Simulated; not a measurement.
The cell is COD entry 1509387, as deposited and not checked against the literature; nothing was relaxed.

AgI: DFT, PBE, PAW with the program's default frozen-core files, scalar-relativistic.

```yaml
crystal:
  lattice:
    - [4.58, 0.0, 0.0]
    - [0.0, 4.58, 0.0]
    - [0.0, 0.0, 6.0]
  atoms:
    - { symbol: Ag, position: [0.0, 0.0, 0.0] }
    - { symbol: Ag, position: [0.5, 0.5, 0.0] }
    - { symbol: I, position: [0.5, 0.0, 0.3] }
    - { symbol: I, position: [0.0, 0.5, 0.7] }
kpoints:
  mp_grid: { grid: [6, 6, 5] }
  band_path:
    path:
      - [0.0, 0.0, 0.0]
      - [0.0, 0.5, 0.0]
      - [0.5, 0.5, 0.0]
      - [0.0, 0.0, 0.0]
      - [0.0, 0.0, 0.5]
      - [0.0, 0.5, 0.5]
      - [0.5, 0.5, 0.5]
      - [0.0, 0.0, 0.5]
      - [0.0, 0.5, 0.0]
    npoints: 8
scf:
  occupations: { method: fermi_dirac, width: 0.02 }
hamiltonian:
  xc: pbe
  pseudopotentials: { kind: paw }
output:
  forces: true
  stress: true
  eigenvalues: true
  efg: { contact_densities: true }
  populations: true
  bader: true
  dos: { projected: true, de: 0.2, e_range: [-14, 8] }
```

Output:

```
Ag, I: output.efg is read without spin–orbit coupling, which moves field gradients at and beside such atoms by some per cent and up to a factor of two; PAW files take it under magnetization.noncollinear and magnetization.spin_orbit
Engine: dft
Pseudopotentials: kind: paw
Pseudopotential: Ag, paw, valence charge 19, recommended cutoff 420 eV (normal)
Pseudopotential: I, paw, valence charge 17, recommended cutoff 420 eV (normal)
Functional definition: PBE
  parameter kappa = 0.804
  parameter beta = 0.06672455060314922
  exchange = pbe_x(kappa = kappa, mu = beta*pi^2/3)
  correlation = pbe_c(beta = beta)
Crystal: 4 atoms, lattice volume = 125.858 Å³
Basis set: ecut = 420 eV, 2469 PW (Γ), exchange–correlation on 64×64×90 points (8 copies of the dense FFT grid, shifted against one another)
Bands: 44, of which v1, the nominal top of the filled ones, is band 36 counted from 1 (35 counted from 0)
Symmetry: 16 space group operations
Space group: P4/nmm (ITA 129), of the structure as read, at distance tolerance 5.0e-5 Å
k-points: 30 of 180
Non-local potential: Ag, projectors of the file, l = 0: 3, l = 1: 2, l = 2: 2, l = 3: 1
Non-local potential: I, projectors of the file, l = 0: 2, l = 1: 2, l = 2: 2, l = 3: 2
PAW form: soft (Blöchl's): semilocal exchange-correlation on the pseudo side does not see the compensation charge
PAW one-centre angular grid: Ag, 590 points (default); XC on 64 Gauss nodes
PAW one-centre angular grid: I, 590 points (default); XC on 64 Gauss nodes
Initial density: superposition of atomic densities (neutral atoms: chi_scale 0, normalization atom), corrected by the library's trained network
Initial wavefunctions: pseudopotential atomic-orbital guess
Functional: x = pbe(κ = 0.804, μ = 0.2195149727645171), c = pbe(β = 0.06672455060314922)
SCF iter   1: F=—  HF=-30207.841678 eV  |F-HF|=—  |Δ(HF+E_count)|=         —  Δρ=7.57e-4  dr2=6.18e-4  ethr=1.77e-3  ⟨swp⟩=8.1  Hψ=5753  notcnv=0
preconditioner: auto → Resta (q_TF=auto, 2.486 Å⁻¹)  ε∞=5.2  [insulator: Δε(μ)=1.302 eV  Ē_g=9.704 eV  σ=0.020 eV  W_gap=1.00  n_scr=28 (ndim 8)  ℏωp=19.9 eV  f_vac=0.142  D(μ)=0.00/eV (n_scr^D=0)  ε∞_Penn≈5.2]
SCF iter   2: F=—  HF=-30207.842580 eV  |F-HF|=—  |Δ(HF+E_count)|=   9.02e-4  Δρ=4.71e-4  dr2=3.26e-4  ethr=8.58e-7  ⟨swp⟩=3.0  Hψ=2957  notcnv=0  defer=79
SCF iter   3: F=—  HF=-30207.842734 eV  |F-HF|=—  |Δ(HF+E_count)|=   1.54e-4  Δρ=2.02e-4  dr2=4.82e-5  ethr=4.53e-7  ⟨swp⟩=2.0  Hψ=1712  notcnv=0  defer=79
SCF iter   4: F=—  HF=-30207.842817 eV  |F-HF|=—  |Δ(HF+E_count)|=   8.35e-5  Δρ=4.06e-5  dr2=2.32e-6  ethr=6.70e-8  ⟨swp⟩=2.0  Hψ=1778  notcnv=0  defer=79
SCF iter   5: F=—  HF=-30207.842819 eV  |F-HF|=—  |Δ(HF+E_count)|=   1.94e-6  Δρ=1.82e-5  dr2=4.83e-7  ethr=3.22e-9  ⟨swp⟩=2.0  Hψ=1770  notcnv=0  defer=79
SCF iter   6: F=-30207.842820 eV  HF=-30207.842820 eV  |F-HF|=5.32e-8  |Δ(HF+E_count)|=   5.05e-7  Δρ=3.94e-6  dr2=3.03e-8  ethr=1.39e-10  ⟨swp⟩=9.0  Hψ=6594  notcnv=0
SCF 1 converged in 6 iterations: F = -30207.842820 eV  dr2 = 3.03e-8
  greatest PAW one-centre occupation: 1.000 electrons in one spin orbital (limit 2), on the Ag atom at site 1 (counted from 0), in its partial waves of l = 0
NSCF: frozen V_eff on 65 k-points
SCF converged after 6 iterations
Free energy (F): -30207.842820 eV
Harris-Foulkes:  -30207.842820 eV  (|F-HF|=5.32e-8)
Internal energy: -30207.842820 eV  (E = F + TS)
E sigma→0 (E₀):  -30207.842820 eV
Fermi energy:    8.464361 eV
--- Per-component energies (eV) ---
  E_band       = -1484.298868
  E_kinetic    = 1432.682129
  E_local      = -10873.071744  (includes V_loc(G=0)·N_el)
  E_nonlocal   = -16.978003
  E_hartree    = 5179.166384
  E_xc         = -623.001511
  E_vxc        = -723.045684  (∫ρ·V_xc dr)
  E_paw        = -17440.646179  (= ΣΔE_a)
  E_vpaw       = -1662.217249  (= ΣTr[D̂ρ^β])
  E_aug_tail   = 0.000638  (compensation charges beyond the density's cutoff)
  E_ewald      = -7865.994535
  E_smearing   = -0.000000  (= −TS)
  E_closure    = 0.000000  (closes the sum)
  Σ components = -30207.842820   (vs F -30207.842820, Δ=0.00e0)
--- Forces (eV/Å), atoms counted from 1 ---
  atom   1  Ag     0.00000000     0.00000000     0.00000000
  atom   2  Ag     0.00000000     0.00000000    -0.00000000
  atom   3  I     -0.00000000     0.00000000    -0.17625213
  atom   4  I     -0.00000000     0.00000000     0.17625213
  max |Σ_I F_I| component: 1.08e-19 eV/Å
--- Stress (GPa, compression-positive) ---
        0.488463       0.000000       0.000000
        0.000000       0.488463       0.000000
        0.000000       0.000000       0.934261
  P = ⅓ Tr σ = 0.6371 GPa (6.371 kbar)
--- PAW observables at the nuclei: V_zz in 10²¹ V/m², potentials from the cell's mean, atoms counted from 1 ---
  atom   1  Ag V_zz =    -0.663254   η = 0.0000   by run symmetry: allowed
            electrostatic potential = -7474.894908 V   contact ρ = 948370.293711 e/Å³
  atom   2  Ag V_zz =    -0.663254   η = 0.0000   by run symmetry: allowed
            electrostatic potential = -7474.894908 V   contact ρ = 948370.293711 e/Å³
  atom   3  I  V_zz =   +11.048582   η = 0.0000   by run symmetry: allowed
            electrostatic potential = -8888.736728 V   contact ρ = 1603937.673854 e/Å³
  atom   4  I  V_zz =   +11.048582   η = 0.0000   by run symmetry: allowed
            electrostatic potential = -8888.736728 V   contact ρ = 1603937.673854 e/Å³
--- Band table (eV; the first three rows and the last of 30) ---
  k-point 0: bands = ["-82.8156", "-82.8136", "-46.3448", "-46.3448", "-46.3252", "-46.3252", "-46.3180", "-46.3146", "-36.8977", "-36.8974", "-36.8897", "-36.8897", "-36.8891", "-36.8891", "-36.8606", "-36.8601", "-36.8592", "-36.8585", "-4.9288", "-4.2995", "3.1025", "3.6657", "3.7104", "3.7104", "3.9074", "4.3690", "4.3690", "4.9207", "5.1406", "5.1691", "5.5588", "5.9329", "5.9329", "7.0591", "7.8046", "7.8046", "9.1099", "11.2001", "11.9267", "13.0931", "13.0931", "14.0856", "16.7668", "17.1058"]
  k-point 1: bands = ["-82.8156", "-82.8136", "-46.3448", "-46.3448", "-46.3252", "-46.3252", "-46.3180", "-46.3146", "-36.8977", "-36.8974", "-36.8898", "-36.8898", "-36.8890", "-36.8890", "-36.8605", "-36.8602", "-36.8591", "-36.8585", "-4.8797", "-4.3550", "3.1278", "3.6067", "3.6500", "3.6500", "3.9076", "4.4220", "4.4220", "4.9290", "5.1405", "5.1706", "5.5588", "6.0686", "6.0686", "6.8807", "7.6120", "7.6120", "9.6652", "11.3089", "12.0243", "13.2736", "13.2736", "13.4691", "16.0959", "17.4537"]
  k-point 2: bands = ["-82.8156", "-82.8136", "-46.3448", "-46.3448", "-46.3252", "-46.3252", "-46.3180", "-46.3146", "-36.8977", "-36.8974", "-36.8898", "-36.8898", "-36.8890", "-36.8890", "-36.8604", "-36.8603", "-36.8591", "-36.8585", "-4.7641", "-4.4809", "3.2048", "3.4765", "3.5704", "3.5704", "3.9080", "4.4864", "4.4864", "4.9424", "5.1404", "5.1543", "5.5588", "6.4050", "6.4050", "6.7132", "7.1924", "7.1924", "10.7637", "11.5966", "11.9910", "12.6526", "13.6271", "13.6271", "14.8164", "16.4986"]
  k-point 29: bands = ["-82.8146", "-82.8146", "-46.3466", "-46.3466", "-46.3236", "-46.3236", "-46.3163", "-46.3163", "-36.8975", "-36.8975", "-36.8899", "-36.8899", "-36.8891", "-36.8891", "-36.8601", "-36.8601", "-36.8589", "-36.8589", "-4.4188", "-4.4188", "3.4885", "3.4885", "4.1045", "4.1045", "4.1942", "4.1942", "4.4549", "4.4549", "4.9542", "4.9542", "5.3570", "5.3570", "5.5577", "5.5577", "6.1875", "6.1875", "12.2039", "12.2039", "12.6405", "12.6405", "15.4445", "15.4445", "15.5371", "15.5371"]
--- Löwdin populations: 4 sites ---
  site symbol       q [e]
     0     Ag     18.5536
     1     Ag     18.5536
     2      I     17.3080
     3      I     17.3080
  spilling = 0.003843 (of n_electrons = 72.000000)
--- Bader charges: 4 sites ---
  site symbol  charge [e]  shift [e]
     0     Ag      0.2687     0.0001
     1     Ag      0.2687     0.0001
     2      I     -0.2687     0.0001
     3      I     -0.2687     0.0001
  estimated error of the sums over rays = 2.5e-4 e
```

populations.tsv:

```
# site	symbol	l	j	q
# orbitals = lowdin
# n_electrons = 72.000000
# spilling = 0.003843
0	Ag	0_4S	-	1.996817
0	Ag	0_5S	-	0.611748
0	Ag	1_4P	-	5.999409
0	Ag	2_4D	-	9.945615
1	Ag	0_4S	-	1.996817
1	Ag	0_5S	-	0.611748
1	Ag	1_4P	-	5.999409
1	Ag	2_4D	-	9.945615
2	I	0_5S	-	1.945903
2	I	1_5P	-	5.362519
2	I	2_4D	-	9.999627
3	I	0_5S	-	1.945903
3	I	1_5P	-	5.362519
3	I	2_4D	-	9.999627
```

bader_charges.tsv:

```
# site	symbol	x_ang	y_ang	z_ang	partial_charge_e	electrons	volume_ang3	relative_density_drop	shared_charge_e	partial_wave_shift_e
# quadrature_error_electrons = 2.5e-4
0	Ag	0.0000	0.0000	0.0000	0.26872	46.73128	23.13	-	0.26872	0.00011
1	Ag	2.2900	2.2900	0.0000	0.26872	46.73128	23.13	-	0.26872	0.00011
2	I	2.2900	0.0000	1.8000	-0.26872	53.26872	39.80	-	-0.26872	0.00011
3	I	0.0000	2.2900	4.2000	-0.26872	53.26872	39.80	-	-0.26872	0.00011
```

Cost: the run behind this (4 atoms in its input) took 30 s of wall time on one thread (processor not recorded). The program was a development build.
